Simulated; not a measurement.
# SrAl4 (Strontium Aluminide): the cost of one run

Program: an electronic-structure code, driven from Python. Level of theory: DFT LDA, plane waves, PAW. These are calculated values, not measurements.

The COD entry's cell or inner coordinates are ideal or old and differ from later refinements, so a difference from it is no clean test against experiment.

### 1 The system

The structure is tetragonal, space group I4/mmm (No. 139). Conventional cell: a = 4.442 Å, b = 4.442 Å, c = 11.084 Å, α = 90.00°, β = 90.00°, γ = 90.00°. Sr (site symmetry 4/mmm) is surrounded by 16 Al at 3.35 to 3.55 Å. Al (site symmetry -4m2) has 8 Al at 2.75 to 3.14 Å as nearest neighbours. 

The script holds or builds the structure itself.

### 2 The code

Input file eos_sral4.py:

```python
# -*- coding: utf-8 -*-
"""Bulk modulus of SrAl4 from an E(V) curve."""

import dft as az
import numpy as np
from pymatgen.analysis.eos import EOS

VECTORS = np.array([
    [-2.2212, 2.2212, 5.5418],
    [2.2212, -2.2212, 5.5418],
    [2.2212, 2.2212, -5.5418],
])
SITES = [
    ("Sr", [0.0, 0.0, 0.0]),
    ("Al", [0.75, 0.25, 0.5]),
    ("Al", [0.25, 0.75, 0.5]),
    ("Al", [0.395718, 0.395718, 0.0]),
    ("Al", [0.604282, 0.604282, 0.0]),
]


def on_lattice(cell):
    crystal = az.Crystal(lattice=az.Lattice.of(cell))
    for symbol, position in SITES:
        crystal = crystal.atom(symbol, position)
    return crystal


def main():
    # uniform scaling of the cell
    volumes, energies = [], []
    for scale in np.linspace(0.94, 1.06, 7):
        cell = VECTORS * scale ** (1 / 3)
        calculation = (
            on_lattice(cell).calculation()
            .pseudopotentials("paw")
            .functional(az.Functional.LDA)
            .scf(tolerance=1e-08, algorithm="density_mixing", self_checks="high")
            .occupations("gaussian", width=0.05)
            .basis(18 * az.Ha, density_ratio=4)
            .accuracy("medium")
            .kpoints(9, 9, 9)
        )
        data = calculation.run(threads=1).report
        volumes.append(abs(np.linalg.det(cell)) / len(SITES))
        energies.append(data["free_energy_ev"] / len(SITES))
        print(f"V = {volumes[-1]:8.4f} A^3/atom  F = {energies[-1]:.5f} eV/atom")

    for form in ["vinet", "murnaghan", "pourier_tarantola"]:
        fit = EOS(eos_name=form).fit(volumes, energies)
        print(f"{form:18s} V0 {fit.v0:8.4f} A^3/atom  B0 {fit.b0_GPa:7.1f} GPa  B1 {fit.b1:5.2f}")


if __name__ == "__main__":
    main()
```

### 3 Running it

Launch:

```sh
python eos_sral4.py
```

**Question.** How long does this script take on 1 thread of Intel Xeon Platinum 8488C (Sapphire Rapids), shared host, and how much memory does it need?

About 42 s, with a peak of 0.59 GiB.
